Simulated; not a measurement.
**Na2Te (Fm-3m), two-dimensional strain map**

Computed with an electronic-structure code, DFT PBEsol, scalar-relativistic, plane waves, PAW. Settings: plane waves to 420 eV, k-mesh 6×6×6 (Γ-centred), Gaussian smearing 0.05 eV. No spin polarisation. Energies are free energies at this smearing, counted from the undisturbed cell; pressure is positive in compression.

The undisturbed cell (as given, not relaxed at this level; it stands at -0.5 GPa, and it needn't be the usual structure):

```xyz
3
Lattice="0.0000 3.6570 3.6570 3.6570 0.0000 3.6570 3.6570 3.6570 0.0000" Properties=species:S:1:pos:R:3 pbc="T T T"
Na    1.8285    1.8285    1.8285
Na    5.4855    5.4855    5.4855
Te    0.0000    0.0000    0.0000
```

The cell is strained by p along both x and y and by q along z, fractional coordinates fixed. Points are written (p, q).

Energy above the undisturbed cell in meV/atom (a dash: not computed):

```csv
p \ q,-0.030,-0.015,0.000,0.015,0.030
-0.030,7.0,3.7,2.0,2.1,?
-0.015,1.1,-0.9,-1.2,0.1,2.8
0.000,?,-0.9,0.0,2.3,6.1
0.015,2.8,3.3,5.1,?,13.0
0.030,9.8,11.1,?,17.9,23.3
```

(1) Fill in the withheld energies.

Results:

(1) (-0.030, 0.030): 3.7; (0.000, -0.030): -0.2; (0.015, 0.015): 8.4; (0.030, 0.000): 13.9.

Run times: 25 of the runs behind this (PBEsol single point; inputs of 3 atoms) needed 2 to 4.8 s of wall time each (median 3.5 s), on one thread of Arm Neoverse V1 or Intel Xeon Platinum 8375C (Ice Lake). The hosts were shared, and the program was a development build.
